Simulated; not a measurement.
MnAu:

```xyz
2
Lattice="3.2078 0.0000 0.0000 0.0000 3.2078 0.0000 0.0000 0.0000 3.2078" Properties=species:S:1:pos:R:3 pbc="T T T"
Au    0.0000    0.0000    0.0000
Mn    1.6039    1.6039    1.6039
```

The cell comes from a database or a generator and needn't be the stable form of this composition.

Base run:

| Item | Value |
| --- | --- |
| Program | unnamed code |
| Functional | PBEsol |
| Potentials or basis | all-electron LAPW, scalar-relativistic |
| Cutoff | 252 eV (chosen from the basis error) |
| Basis error allowed | 0.001 eV/atom |
| k mesh | 8 × 8 × 8 |
| Occupations | fermi-dirac, width 0.05 eV |
| Spin | collinear spin, ferromagnetic start |
| Starting moments | [0.0, 4.0] μB |

Its results: pressure -6.0 GPa; net moment 4.06 μB per cell; site moments Au +0.06; Mn +3.94 μB.

Task: After a change of settings the same cell gave: pressure 8.2 GPa; net moment 3.92 μB per cell; site moments Au +0.03; Mn +3.85 μB. Which change was it?
A. potentials or basis from all-electron LAPW, scalar-relativistic to all-electron LAPW, inner shells corrected to Dirac's equation
B. potentials or basis from all-electron LAPW, scalar-relativistic to all-electron LAPW, non-relativistic
C. potentials or basis from all-electron LAPW, scalar-relativistic to all-electron PAW datasets made for the crystal

Result: B.

Caveats: relativity is left out, which matters for the heavier elements (some runs).

The runs don't all hold the same shells in valence.

Cost: 4 timed runs behind this (PBEsol band structure; inputs of 2 atoms) took 15 to 23 s of wall time each, on 2 threads of Arm Neoverse V1. Launch command: `dft run input.yaml --threads 2 --pin off --max-ram 6144MiB --backend cpu --events-out ev --progress --plain --runs-dir out`. The hosts were shared with other jobs. The program was a development build.
